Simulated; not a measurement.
The calculation used DFT PBE, scalar-relativistic, plane waves, PAW. All cells share a 420 eV cutoff and Γ-centred k meshes spaced at most about 0.3 Å⁻¹ (about 0.25 or finer for metals, 2π included). No spin polarisation.

Temperature and zero-point effects are left out.

Question: Order these relaxed structures of LaIr₂ by energy, lowest first, with the energy over the lowest of them.
A. Space group Fd-3m (No. 227), cubic, a = 7.739 Å. Around La lie 12 Ir at 3.21 Å and 4 La at 3.35 Å; Ir has 6 Ir at 2.74 Å and 6 La at 3.21 Å.
B. Space group P6/mmm (No. 191), hexagonal, a = 4.315 Å, c = 4.253 Å. Around La lie 12 Ir at 3.28 Å and 8 La at 4.25–4.32 Å; Ir has 3 Ir at 2.49 Å and 6 La at 3.28 Å.

Answer: A (0 meV/atom), B (179 meV/atom). Forms: A cubic Laves (C15) type, Fd-3m; B AlB2 type, P6/mmm. Counting all near atoms (those within 1.25 times the shortest distance at each site; a plus sign parts nearer from farther groups): A has La 16, Ir 6+6; B has La 12, Ir 3. Origin: A, reached from a Materials Project cell; B, invented.

Spin–orbit coupling, which can matter for Ir, is left out. Cells relaxed within their symmetry can be saddle points. Some types were kept out of the candidates beforehand, so the set may lack a known form.
